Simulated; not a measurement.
# MoS2 with Se replacing S — gradients around a point defect

Defect: Se replacing S, neutral cell, 36 atoms; a supercell of MoS2 (space group P6_3/mmc) built from an entry of the Crystallography Open Database (COD), with the ions relaxed around the defect (PBE).

```yaml
crystal:
  lattice:
    - [9.50700, 0.00000, 0.00000]
    - [-3.16900, 5.48887, 0.00000]
    - [0.00000, 0.00000, 12.32400]
  atoms:
    - { symbol: Mo, position: [0.11111, 0.33333, 0.24948] }
    - { symbol: Mo, position: [0.11096, 0.83322, 0.24923] }
    - { symbol: Mo, position: [0.44454, 0.33338, 0.24931] }
    - { symbol: Mo, position: [0.44459, 0.83347, 0.24932] }
    - { symbol: Mo, position: [0.77770, 0.33341, 0.24932] }
    - { symbol: Mo, position: [0.77770, 0.83314, 0.24934] }
    - { symbol: Mo, position: [0.22329, 0.16538, 0.75124] }
    - { symbol: Mo, position: [0.22336, 0.66962, 0.75123] }
    - { symbol: Mo, position: [0.55591, 0.16718, 0.75209] }
    - { symbol: Mo, position: [0.55536, 0.66627, 0.75174] }
    - { symbol: Mo, position: [0.88665, 0.16497, 0.75111] }
    - { symbol: Mo, position: [0.88883, 0.66663, 0.75139] }
    - { symbol: Se, position: [0.11112, 0.33335, 0.61135] }
    - { symbol: S, position: [0.11108, 0.83330, 0.62461] }
    - { symbol: S, position: [0.44557, 0.33333, 0.62495] }
    - { symbol: S, position: [0.44581, 0.83520, 0.62499] }
    - { symbol: S, position: [0.77667, 0.33337, 0.62479] }
    - { symbol: S, position: [0.77647, 0.83149, 0.62472] }
    - { symbol: S, position: [0.22217, 0.16679, 0.12264] }
    - { symbol: S, position: [0.22221, 0.66649, 0.12265] }
    - { symbol: S, position: [0.55558, 0.16670, 0.12259] }
    - { symbol: S, position: [0.55556, 0.66666, 0.12261] }
    - { symbol: S, position: [0.88896, 0.16670, 0.12269] }
    - { symbol: S, position: [0.88881, 0.66663, 0.12257] }
    - { symbol: S, position: [0.11091, 0.33319, 0.87576] }
    - { symbol: S, position: [0.11099, 0.83324, 0.87826] }
    - { symbol: S, position: [0.44440, 0.33337, 0.87863] }
    - { symbol: S, position: [0.44456, 0.83334, 0.87855] }
    - { symbol: S, position: [0.77818, 0.33391, 0.87846] }
    - { symbol: S, position: [0.77767, 0.83298, 0.87826] }
    - { symbol: S, position: [0.22242, 0.16632, 0.37590] }
    - { symbol: S, position: [0.22244, 0.66733, 0.37590] }
    - { symbol: S, position: [0.55561, 0.16674, 0.37612] }
    - { symbol: S, position: [0.55557, 0.66664, 0.37613] }
    - { symbol: S, position: [0.88842, 0.16631, 0.37593] }
    - { symbol: S, position: [0.88883, 0.66662, 0.37612] }
```

Atoms are numbered from 1 in the order listed; like atoms form one site, named after its first atom.

The defect sits at fractional position (0.1111, 0.3333, 0.6114).

All values are calculated (DFT, PBE, plane waves and PAW, scalar-relativistic, 420 eV cutoff, Γ-centred 3×4×2 k-points, Fermi–Dirac smearing 0.01 eV), not measured.

V_zz is the principal component of the electric field gradient with the largest magnitude, η = (V_xx − V_yy)/V_zz and C_Q = eQV_zz/h.

Moments used: Q(95Mo) = -22.00 mb; Q(33S) = -69.40 mb. A dash for C_Q marks nuclei without such a moment.

The last gradient column comes from a run on the pure host: its own cell of 6 atoms at the same lattice, PBE, 12×12×3 k-points, ions relaxed with PBE. Small differences can come from the two k-meshes.

Q: What gradients do the nuclei at and around the defect feel?

A: The run is not spin-polarised.

```json
{"site": "Se", "atoms alike": "1", "distance (Å)": "0.00", "V_zz (10²¹ V/m²)": "-8.11", "η": "0.01", "C_Q (MHz)": "–", "V_zz (η) in the pure host": "S -5.30 (0.00)"}
{"site": "Mo7", "atoms alike": "2", "distance (Å)": "2.53", "V_zz (10²¹ V/m²)": "-7.33", "η": "0.06", "C_Q (MHz)": "3.90", "V_zz (η) in the pure host": "-7.62 (0.00)"}
{"site": "Mo11", "atoms alike": "1", "distance (Å)": "2.53", "V_zz (10²¹ V/m²)": "-7.30", "η": "0.06", "C_Q (MHz)": "3.88", "V_zz (η) in the pure host": "-7.62 (0.00)"}
{"site": "S14", "atoms alike": "1", "distance (Å)": "3.17", "V_zz (10²¹ V/m²)": "-5.47", "η": "0.10", "C_Q (MHz)": "9.19", "V_zz (η) in the pure host": "-5.30 (0.00)"}
{"site": "S17", "atoms alike": "2", "distance (Å)": "3.18", "V_zz (10²¹ V/m²)": "-5.39", "η": "0.05", "C_Q (MHz)": "9.04", "V_zz (η) in the pure host": "-5.30 (0.00)"}
{"site": "S15", "atoms alike": "1", "distance (Å)": "3.18", "V_zz (10²¹ V/m²)": "-5.37", "η": "0.06", "C_Q (MHz)": "9.02", "V_zz (η) in the pure host": "-5.30 (0.00)"}
{"site": "S16", "atoms alike": "1", "distance (Å)": "3.19", "V_zz (10²¹ V/m²)": "-5.37", "η": "0.05", "C_Q (MHz)": "9.00", "V_zz (η) in the pure host": "-5.30 (0.00)"}
{"site": "S25", "atoms alike": "1", "distance (Å)": "3.26", "V_zz (10²¹ V/m²)": "-5.46", "η": "0.01", "C_Q (MHz)": "9.16", "V_zz (η) in the pure host": "-5.30 (0.00)"}
{"site": "S35", "atoms alike": "1", "distance (Å)": "3.43", "V_zz (10²¹ V/m²)": "-5.19", "η": "0.01", "C_Q (MHz)": "8.71", "V_zz (η) in the pure host": "-5.30 (0.00)"}
{"site": "Mo2", "atoms alike": "1", "distance (Å)": "5.47", "V_zz (10²¹ V/m²)": "-7.63", "η": "0.00", "C_Q (MHz)": "4.06", "V_zz (η) in the pure host": "-7.62 (0.00)"}
{"site": "S21", "atoms alike": "1", "distance (Å)": "7.73", "V_zz (10²¹ V/m²)": "-5.30", "η": "0.01", "C_Q (MHz)": "8.89", "V_zz (η) in the pure host": "-5.30 (0.00)"}
```

The nearest sites are listed, then the nearest (where missing) and the farthest of each element: 11 of 28 sites, with |V_zz| up to 7.65 on the others.

Against the pure host, among the host's own atoms, the gradient tensor moves most on Mo7 at 2.53 Å, by 1.08 along its most changed direction (V_zz from -7.62 to -7.33); on S21, the farthest listed (7.73 Å), it moves by 0.02.

The impurity has 3 Mo at 2.53 Å.

The defect repeats with the cell of 36 atoms, so it feels its images. S14, Mo2 and S21 lie about as near to a second image as to the first, so V_zz and η there (zeros too) aren't those beside a lone defect. The shape of the repeated cell lowers the symmetry of the defect's site from 3m to 1, so η and the spread among like neighbours partly reflect the cell. Without spin–orbit coupling (the program notes it for Mo) the gradients can shift by some per cent, and by up to a factor of two as the program warns.

Time and hardware: of two timed runs behind this (inputs of 6 to 36 atoms), the shorter needed 98 s of wall time and the longer 4.3 min, on 1 to 4 threads of Arm Neoverse N1 or Arm Neoverse V2. Launch command of the longer: `dft run input.yaml --threads 4 --pin off --max-ram 8192MiB --backend cpu --events-out ev --progress --plain --runs-dir out`. The machines were shared, and the program was a development build.
